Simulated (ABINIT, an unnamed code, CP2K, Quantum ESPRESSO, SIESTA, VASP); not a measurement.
One calculation of SiO2, 6 ways

```
Si O
1.0
     4.91497    0.00000    0.00000
    -2.45748    4.25649    0.00000
     0.00000    0.00000    5.43130
Si O
3 6
Direct
  0.46891 0.00000 0.33333
  0.00000 0.46891 0.66667
  0.53109 0.53109 0.00000
  0.85583 0.58661 0.88178
  0.73078 0.14417 0.54844
  0.41339 0.26922 0.21511
  0.14417 0.73078 0.45156
  0.58661 0.85583 0.11822
  0.26922 0.41339 0.78489
```

The cell comes from a database or a generator and needn't be the stable form of this composition.

Alike in all runs: task single point; functional PBE; k mesh 6 × 6 × 5; occupations fermi-dirac, width 0.05 eV; no spin polarisation; no spin-orbit coupling. Pressure is positive in compression and, in plane waves, holds the error of the finite cutoff.

| program and potentials | plane-wave cutoff (eV) | notes | pressure (GPa) | largest force (eV/Å) |
| --- | --- | --- | --- | --- |
| Quantum ESPRESSO, SSSP 1.3 efficiency PBE | 748 | - | 5.96 | 0.314 |
| VASP, PBE PAW files O, Si, 520 eV | 520 | - | 5.67 | 0.280 |
| unnamed code, all-electron LAPW, scalar-relativistic | - | - | 5.50 | 0.285 |
| ABINIT, JTH PAW PBE v2.0 | 626 | - | 3.54 | 0.146 |
| SIESTA, files PseudoDojo sr-pbe-0.4.1-standard, DZP (energy shift 0.003 Ry) | - | atomic basis | 7.67 | 0.657 |
| CP2K, POTENTIAL_UZH Si GTH-PBE-q4, O GTH-PBE-q6; TZVP-MOLOPT-PBE-GTH basis | - | atomic basis | 4.99 | 0.280 |

Force on atom 6 (O), eV/Å:

```
                                                     program and potentials       x       y      z
                                  Quantum ESPRESSO, SSSP 1.3 efficiency PBE  -0.274  -0.021  0.152
                                          VASP, PBE PAW files O, Si, 520 eV  -0.243  -0.020  0.137
                            unnamed, all-electron LAPW, scalar-relativistic  -0.247  -0.026  0.139
                                                   ABINIT, JTH PAW PBE v2.0  -0.122  -0.033  0.072
SIESTA, files PseudoDojo sr-pbe-0.4.1-standard, DZP (energy shift 0.003 Ry)  -0.575  -0.048  0.313
 CP2K, POTENTIAL_UZH Si GTH-PBE-q4, O GTH-PBE-q6; TZVP-MOLOPT-PBE-GTH basis  -0.247  -0.047  0.121
```

The pressure spans 3.54 (ABINIT, JTH PAW PBE v2.0) to 7.67 GPa (SIESTA, files PseudoDojo sr-pbe-0.4.1-standard, DZP (energy shift 0.003 Ry)), with all-electron results at 5.50. The pressure on the cell as given of ABINIT, JTH PAW PBE v2.0; SIESTA, files PseudoDojo sr-pbe-0.4.1-standard, DZP (energy shift 0.003 Ry) lies far from the others; the cause wasn't traced. Rows in atomic bases carry the error of their basis and grid, which can be large.

Differences between rows come from potentials, basis sets and numerical settings, since the functional is the same but for its coding. Runs on potential files found faulty are left out.

Time and hardware:

- Quantum ESPRESSO: 1 thread of an Arm Neoverse V2.
- VASP: 1 core of an Intel Xeon Platinum 8488C (Sapphire Rapids), started by `mpirun -np 1 vasp_std > vasp.out`.
- unnamed code: 29 s of wall time on 8 threads of an Intel Xeon Platinum 8259CL (Skylake/Cascade Lake), started by `dft run input.yaml --threads 8 --pin off --max-ram 24576MiB --backend cpu --events-out ev --progress --plain --runs-dir out`.
- ABINIT: 1 thread of an Arm Neoverse V2, started by `abinit run.abi > log 2>&1`.
- SIESTA: 1 thread of an Arm Neoverse V2, started by `siesta < SiO2.fdf > SiO2.out 2>&1`.
- CP2K: 1 thread of an Arm Neoverse V1, started by `OMP_NUM_THREADS=1 cp2k.psmp -i sio2_scf.inp -o sio2_scf.out`.

Each run was timed once on a shared host, so it is rough. A run may also have computed things that aren't shown. The unnamed code was a development build. Quantum ESPRESSO was version 7.5.
